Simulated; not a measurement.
(001) slab cut from the bulk of NbP, 15 Å of vacuum:

```yaml
crystal:
  lattice:
    - [3.34705, 0.00000, 0.00000]
    - [0.00000, 3.34705, 0.00000]
    - [0.00000, 0.00000, 25.48448]
  atoms:
    - { symbol: P, position: [0.00000, 0.00000, 0.29430] }
    - { symbol: Nb, position: [0.00000, 0.50000, 0.36938] }
    - { symbol: P, position: [0.50000, 0.00000, 0.40640] }
    - { symbol: Nb, position: [0.00000, 0.00000, 0.48149] }
    - { symbol: P, position: [0.50000, 0.50000, 0.51851] }
    - { symbol: Nb, position: [0.50000, 0.00000, 0.59360] }
    - { symbol: P, position: [0.00000, 0.50000, 0.63062] }
    - { symbol: Nb, position: [0.50000, 0.50000, 0.70570] }
```

Computed with DFT PBE, scalar-relativistic, plane waves, PAW. Settings: cutoff 420 eV, Γ-centred mesh 10×10×1 on the computed 8-atom cell, Gaussian smearing of 0.10 eV; no spin polarisation. A dipole correction removes the field between periodic images along c.

This base run converges in 9 iterations with a largest force of 1.227 eV/Å and a work function of 3.76 eV on the top face.

One setting at a time is then changed, some of them on purpose to poor values; changes count from the base run, energies are extrapolated to zero smearing, γ keeps the base's bulk energy, atoms stay where they are, and risky runs are capped at 50 to 100 iterations.

Q: What happens with the slab thickened to 16 atoms (same faces, atoms at the bulk's places)?

A: It converges in 11 iterations; ΔE (meV/atom) -360.1, Δγ (J/m²) +0.002, Δφ top (eV) 0.00, largest force (eV/Å) 1.234.

Q: What happens with k mesh 10×10×3?

A: It converges in 9 iterations; ΔE (meV/atom) 0.0, Δγ (J/m²) 0.000, Δφ top (eV) 0.00, largest force (eV/Å) 1.227, largest change of a force (eV/Å) 0.000.

Q: What happens with cutoff 550 eV?

A: It converges in 9 iterations; ΔE (meV/atom) -0.5, Δφ top (eV) 0.00, largest force (eV/Å) 1.228, largest change of a force (eV/Å) 0.000.

Q: What happens with at most 5 SCF iterations?

A: It doesn't converge (5 iterations).

Q: What happens with field of -0.3 V/Å along c?

A: It converges in 12 iterations; ΔE (meV/atom) -0.2, largest force (eV/Å) 1.213, largest change of a force (eV/Å) 0.021.

Cost: 9 runs of about 9.9 core-minutes in all, on Intel Xeon Processor @ 2.70GHz (shared hosts).